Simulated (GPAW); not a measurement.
# SnAs in GPAW: convergence with bands over the usual count

Input of the first run (bands over the usual count 0.72); the others differ in this setting and in those tied to it:

File run.py:

```python
from ase.dft.bandgap import bandgap
from ase.io import read, write
from ase.units import GPa
from gpaw import GPAW, PW

atoms = read('SnAs.xyz')

calc = GPAW(mode=PW(600),
            xc='PBE',
            kpts={'size': (8, 8, 8), 'gamma': True},
            occupations={'name': 'fermi-dirac', 'width': 0.05},
            nbands=13,
            convergence={'density': 1e-05, 'energy': 1e-05},
            maxiter=100,
            txt='gpaw.txt')
atoms.calc = calc
energy = atoms.get_potential_energy()
forces = atoms.get_forces()
stress = atoms.get_stress()
calc.write('gs.gpw')
write('result.traj', atoms)
print(f'Energy: {energy:.6f} eV')
print('Forces (eV/A):')
print(forces.round(4))
print('Stress (GPa):', (stress / GPa).round(3))
print('Fermi level:', round(calc.get_fermi_level(), 4), 'eV')
print(f'Gap: {bandgap(calc)[0]:.4f} eV, direct: {bandgap(calc, direct=True)[0]:.4f} eV')
```

Contents of SnAs.xyz:

```xyz
2
Lattice="0.0000000000 2.8405000000 2.8405000000 2.8405000000 0.0000000000 2.8405000000 2.8405000000 2.8405000000 0.0000000000" Properties=species:S:1:pos:R:3 pbc="T T T"
Sn     0.0000000000      0.0000000000      0.0000000000
As     2.8405000000      2.8405000000      2.8405000000
```

Potentials or basis: GPAW PAW data sets (gpaw-data 1.2.1), pw.

Launch:

```console
$ OMP_NUM_THREADS=1 python run.py
```

Hardware: 1 thread of Arm Neoverse V1, with other jobs on the host.

```tsv
bands over the usual count	energy less the tightest run, at zero smearing (meV/atom)	SCF cycles	CPU time (s)	peak memory (GiB)
0.72	0.00	9	13	0.15
0.8	0.00	9	14	0.16
0.9	0.00	9	16	0.16
1	0.00	9	16	0.16
1.3	0.00	9	21	0.16
1.7	0.00	9	27	0.17
2.5	0.00	9	39	0.18
```

Against the tightest run, the energy stays within 1 meV/atom from 0.72 on. The tightest run that finished is the yardstick and may itself not be fully converged.
